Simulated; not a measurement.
# TiAl₃: moving Ti off its site

TiAl₃, Pm-3m, a = 3.948 Å. This isn't the usual stable structure of the compound. The program: PBEsol, PAW, 420 eV, Γ-centred 12×12×12 mesh on 4 atoms, Gaussian smearing 0.15 eV; no spin polarisation.

```
CELL_PARAMETERS angstrom
3.94834 0.00000 0.00000
0.00000 3.94834 0.00000
0.00000 0.00000 3.94834
ATOMIC_POSITIONS crystal
Ti 0.00000 0.00000 0.00000
Al 0.50000 0.50000 0.00000
Al 0.50000 0.00000 0.50000
Al 0.00000 0.50000 0.50000
```

Atom 1 (Ti) moves by x along the unit vector (-1.000, 0.000, 0.000), with its periodic images; all else is held. y is the free energy of the cell over the start, F the force along the path summed over the moved atoms. Symmetry makes y even in x.

| x (Å) | y (meV) | F (eV/Å) |
| --- | --- | --- |
| -0.600 | ? | ? |
| -0.360 | 605.5 | 3.41 |
| -0.120 | 66.6 | 1.11 |
| 0.000 | 0.0 | 0.00 |
| 0.180 | 150.0 | -1.67 |
| 0.240 | 267.2 | -2.24 |
| 0.300 | 418.8 | -2.82 |
| 0.420 | 828.7 | -4.03 |
| 0.480 | 1089.4 | -4.67 |
| 0.540 | 1388.8 | -5.32 |

Problem. Fit y = c2 x² + c4 x⁴ to the energies of the other rows, give the force constant, and predict energy and force of the missing row.

Solution. Least squares on the rows shown. y = 4602.5 x² + 547.57 x⁴. The force constant is 2 c2 = 9.21 eV/Å² (for all images moving together, not for a lone atom). The force −dy/dx at the missing row is 6.00 eV/Å (computed 5.98). At x = -0.600 the fit asked for gives 1727.9 meV. The run gave 1727.5 meV, so the fit is 0.4 meV too high, within twice the rms miss on the fitted rows (0.2 meV).

Cost: 10 runs of about 1.2 core-minutes in all, on Intel Xeon 6975P-C (Granite Rapids) (shared hosts).